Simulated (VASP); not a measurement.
Runs of VASP 6.6.1 on Sn4Pd. The structure is orthorhombic, space group Ccce (No. 68). Conventional cell: a = 6.424 Å, b = 11.474 Å, c = 6.386 Å, α = 90.00°, β = 90.00°, γ = 90.00°. Sn (site symmetry 1) has 2 Pd at 2.78 to 2.79 Å and 2 Sn at 3.03 to 3.07 Å as nearest neighbours. Around Pd (site symmetry 222) lie 8 Sn at 2.78 to 2.79 Å. 

```tsv
task	level	potentials or basis	spin	cell	k mesh	cutoff (eV)	k mesh for the DOS	occupations for the DOS	pressure (GPa)	largest force (eV/Å)
band structure	PBE	VASP PAW PBE potentials, release 64 (Sn_d, Pd)	off	Ccce, 23.53 Å³/atom	8 × 8 × 6	520	-	-	3.9	(a)
band structure	PBE	VASP PAW PBE potentials, release 64 (Sn_d, Pd)	SOC, no magnetisation	Ccce, 23.53 Å³/atom	4 × 4 × 4	520	-	-	(b)	0.11
relaxation of cell and atoms	PBEsol	VASP PAW PBE potentials, release 64 (Sn_d, Pd)	off	relaxed	8 × 8 × 6	600	-	-	0.0	0.01
band structure	LDA	VASP PAW LDA potentials, release 64 (Sn_d, Pd)	off	Ccce, 23.53 Å³/atom	8 × 8 × 6	520	-	-	-2.0	0.07
band structure	r2SCAN	VASP PAW PBE potentials, release 64 (Sn_d, Pd)	off	Ccce, 23.53 Å³/atom	8 × 8 × 6	520	-	-	1.9	0.08
```

Alike in all rows: smearing methfessel-paxton 0.1 eV.

Question: Estimate the missing entries.

Answer: (a) 0.12; (b) 4.1.

Caveats: the PAW data sets were made with another functional, which shifts forces and pressure a little (some runs).

Wall-clock times with 10 atoms in the input: LDA band structure, 16 min; PBE band structure, 17 min; PBEsol cell relaxation, 17 min; r2SCAN band structure, 50 min; PBE band structure with spin-orbit coupling, 82 min. They ran on 4 MPI ranks of Intel Xeon 6975P-C (Granite Rapids). The times give a sense of scale, and aren't a controlled comparison. The hosts were shared with other jobs.
